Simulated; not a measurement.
TiS3:

```
Ti S
1.0
     4.94760    0.00000    0.00000
     0.00000    3.37870    0.00000
    -1.15954    0.00000    8.67071
Ti S
2 6
Cartesian
  2.5422 2.5340 7.3614
  1.2459 0.8447 1.3093
  0.1735 2.5340 2.8353
  3.6146 0.8447 5.8354
  0.0870 2.5340 8.2250
  3.7011 0.8447 0.4457
  2.2896 2.5340 2.8058
  1.4985 0.8447 5.8649
```

Base run:

| Property | Result |
| --- | --- |
| Program | unnamed code |
| Functional | LDA |
| Potentials or basis | built-in PAW |
| Cutoff | 420 eV (not typed: the program's choice for these potentials) |
| k mesh | 5 × 6 × 3 |
| Occupations | fermi-dirac, width 0.05 eV |
| Spin | no spin polarisation |
| Hubbard terms | Ti d U = 5 eV |

Its results: band gap on the k mesh 0.72 eV, indirect (least direct gap 1.07 eV); pressure -2.2 GPa; largest force 1.076 eV/Å.

The run is repeated on the same cell with these changes: hubbard terms from Ti d U = 5 eV to Ti d U = 3 eV. What comes out?

Band gap on the k mesh 0.67 eV, indirect (least direct gap 0.68 eV); pressure -3.5 GPa; largest force 1.144 eV/Å.

Caveats: odd divisions of the mesh miss points on the zone boundary, where band edges often lie, so the gap on the mesh can be too wide; the PAW data sets come from PBE, with cores solved anew for the run's functional, which leaves a small shift of forces and pressure; forces of over 1 eV/Å show positions far from the minimum, so gaps and moduli don't describe the material at rest.

A k mesh can miss the band edges.

Of two timed runs behind this (LDA+U single point; inputs of 8 atoms), the shorter needed 3.7 s of wall time and the longer 4.2 s, on 4 threads of Arm Neoverse V2. Launch command: `dft run input.yaml --threads 4 --pin off --max-ram 11264MiB --backend cpu --events-out ev --progress --plain --runs-dir out`. The hosts were shared with other jobs. The program was a development build.
